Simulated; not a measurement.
# Ti3Sn: the effect of dispersion

Crystal: Ti3Sn.

```
Sn Ti
1.0
     0.00000    3.30520    3.30520
     3.30520    0.00000    3.30520
     3.30520    3.30520    0.00000
Sn Ti
1 3
Direct
  0.50000 0.50000 0.50000
  0.00000 0.00000 0.00000
  0.25000 0.25000 0.25000
  0.75000 0.75000 0.75000
```

Measurements of this composition are mostly on another form, of space group No. 194.

Alike in all runs:

| Property | Result |
| --- | --- |
| Program | unnamed code |
| Task | relaxation of cell and atoms |
| Functional | PBEsol |
| Potentials or basis | built-in PAW |
| Cutoff | 420 eV (not typed: the program's choice for these potentials) |
| k mesh | 7 × 7 × 7 |
| Occupations | fermi-dirac, width 0.05 eV |
| Spin | no spin polarisation |

Each run relaxes the cell or the atoms first.

```csv
dispersion,relaxed volume (Å³/atom),relaxed volume (Å³/atom)
none,?,?
D3(BJ),16.48,16.48
D3(BJ)-ATM,16.62,16.62
D4,17.03,17.03
```

Task: What does the run with dispersion none give?

Result: Relaxed volume 17.25 Å³/atom; relaxed volume 17.25 Å³/atom.

Caveats: the plane-wave basis is chosen anew once the cell has moved, so the energies of steps on either side of that aren't comparable; the PAW data sets come from PBE, with cores solved anew for the run's functional, which leaves a small shift of forces and pressure; pairwise dispersion overbinds metals, which lowers pressure and volume (some runs).

Time and hardware: 4 timed runs behind this (inputs of 4 atoms) took 9 to 12 s of wall time each, on 2 threads of Arm Neoverse V2. Of these: PBEsol cell relaxation, 9 s; PBEsol+D3(BJ) cell relaxation, 11 s; PBEsol+D4 cell relaxation, 12 s. The times give a sense of scale, and aren't a controlled comparison. The hosts were shared with other jobs. The program was a development build.
